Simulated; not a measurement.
A plane-wave DFT run (scalar-relativistic PAW potentials unless the input names others): input and command.

```yaml
crystal:
  lattice:
    - [4.3705554535, 0.0, 0.0]
    - [-2.1852777268, 3.7850120514, 0.0]
    - [0.0, 0.0, 7.084316638]
  atoms:
    - { symbol: Ca, position: [0.0, 0.0, 0.0] }
    - { symbol: Cd, position: [0.3333333333, 0.6666666667, 0.6335227391] }
    - { symbol: Cd, position: [0.6666666667, 0.3333333333, 0.3664772609] }
    - { symbol: As, position: [0.3333333333, 0.6666666667, 0.2347558952] }
    - { symbol: As, position: [0.6666666667, 0.3333333333, 0.7652441048] }
basis:
  ecutwfc: 420
kpoints:
  mp_grid: { grid: [12, 12, 6] }
hamiltonian:
  xc: pbesol
  hubbard: { sites: [{ species: As, l: p, u_eff: -5.0 }] }
scf:
  occupations: { method: gaussian, width: 0.01 }
  max_iter: 60
output:
  forces: true
  eigenvalues: true
  stress: true
```

```bash
dft run input.yaml --threads 1 --pin off --max-ram 2560MiB --backend cpu --events-out ev --progress --plain --runs-dir out
```

Abridged log:
```
Basis set: ecut = 420 eV, 2297 PW (Γ), exchange–correlation on 60×60×96 points (8 copies of the dense FFT grid, shifted against one another)
Bands: 48, of which v1, the nominal top of the filled ones, is band 40 counted from 1 (39 counted from 0)
Symmetry: 12 space group operations
k-points: 100 of 864
SCF iter   1: F=—  HF=-27800.292098 eV  |F-HF|=—  |Δ(HF+E_count)|=         —  Δρ=4.57e-2  dr2=8.86e0  ethr=3.10e-3  ⟨swp⟩=8.2  Hψ=19445  notcnv=0
SCF iter   2: F=—  HF=-27796.978005 eV  |F-HF|=—  |Δ(HF+E_count)|=    3.31e0  Δρ=1.89e-2  dr2=1.00e0  ethr=3.10e-3  ⟨swp⟩=3.1  Hψ=8858  notcnv=0  defer=179
SCF iter   3: F=—  HF=-27796.272148 eV  |F-HF|=—  |Δ(HF+E_count)|=   7.06e-1  Δρ=7.43e-3  dr2=1.18e-1  ethr=1.25e-3  ⟨swp⟩=3.0  Hψ=6578  notcnv=0  defer=185
SCF iter   4: F=—  HF=-27796.230005 eV  |F-HF|=—  |Δ(HF+E_count)|=   4.21e-2  Δρ=2.22e-3  dr2=6.40e-3  ethr=1.48e-4  ⟨swp⟩=3.2  Hψ=8946  notcnv=0  defer=185
SCF iter   5: F=—  HF=-27796.224847 eV  |F-HF|=—  |Δ(HF+E_count)|=   5.16e-3  Δρ=8.39e-4  dr2=8.46e-4  ethr=8.01e-6  ⟨swp⟩=3.1  Hψ=8848  notcnv=0  defer=185
SCF iter   6: F=—  HF=-27796.224641 eV  |F-HF|=—  |Δ(HF+E_count)|=   2.06e-4  Δρ=3.86e-4  dr2=2.71e-4  ethr=1.06e-6  ⟨swp⟩=2.0  Hψ=8330  notcnv=0  defer=185
SCF iter   7: F=—  HF=-27796.224670 eV  |F-HF|=—  |Δ(HF+E_count)|=   2.88e-5  Δρ=1.16e-4  dr2=3.46e-5  ethr=3.38e-7  ⟨swp⟩=2.0  Hψ=5213  notcnv=0  defer=185
SCF iter   8: F=—  HF=-27796.224669 eV  |F-HF|=—  |Δ(HF+E_count)|=   1.15e-6  Δρ=6.79e-5  dr2=5.24e-6  ethr=4.32e-8  ⟨swp⟩=2.0  Hψ=6900  notcnv=0  defer=185
SCF iter   9: F=—  HF=-27796.224669 eV  |F-HF|=—  |Δ(HF+E_count)|=   1.17e-7  Δρ=1.35e-5  dr2=3.19e-7  ethr=6.55e-9  ⟨swp⟩=2.0  Hψ=8412  notcnv=0  defer=185
SCF iter  10: F=-27796.224669 eV  HF=-27796.224669 eV  |F-HF|=9.43e-9  |Δ(HF+E_count)|=   2.15e-7  Δρ=4.15e-6  dr2=3.28e-8  ethr=1.25e-10  ⟨swp⟩=11.2  Hψ=20238  notcnv=0
SCF 1 converged in 10 iterations: F = -27796.224669 eV  dr2 = 3.28e-8
SCF converged after 10 iterations
Free energy (F): -27796.224669 eV
Harris-Foulkes:  -27796.224669 eV  (|F-HF|=9.43e-9)
Internal energy: -27796.224668 eV  (E = F + TS)
E sigma→0 (E₀):  -27796.224668 eV
Entropy (-TS):   -0.000001 eV ( 0.000 meV/atom)
Fermi energy:    11.456865 eV
--- Forces (eV/Å), atoms counted from 1 ---
  atom   1  Ca     0.00000000     0.00000000     0.00000000
  atom   2  Cd     0.00000000     0.00000000    -0.09462443
  atom   3  Cd     0.00000000     0.00000000     0.09462443
  atom   4  As     0.00000000     0.00000000    -0.37064549
  atom   5  As     0.00000000     0.00000000     0.37064549
--- Stress (GPa, compression-positive) ---
        2.510661       0.000000       0.000000
        0.000000       2.510661       0.000000
        0.000000       0.000000       1.722631
  P = ⅓ Tr σ = 2.2480 GPa (22.480 kbar)
Occupation matrices written to <dir>
```

What is wrong with this input?

The fault is an enormous or negative U (hamiltonian.hubbard: not typed → {"sites": [{"species": "As", "l": "p", "u_eff": -5.0}]}, the first being the value of the sound run). Setting it back cures it. The run converged all the same, with an energy at zero smearing 1.1 eV/atom below the reference's (the Hamiltonian itself differs), pressure 2.25 GPa, largest force 0.371 eV/Å, no gap on the mesh, so convergence alone doesn't show that an input is right. A reference run on usual settings, whose relaxation ended at this geometry, converged, and the end of its own relaxation has pressure 0.00 GPa, largest force 0.001 eV/Å, gap on the mesh 0.27 eV.

It took 51 s on 1 thread of Arm Neoverse V1, with other jobs on the host, peak memory 0.91 GiB.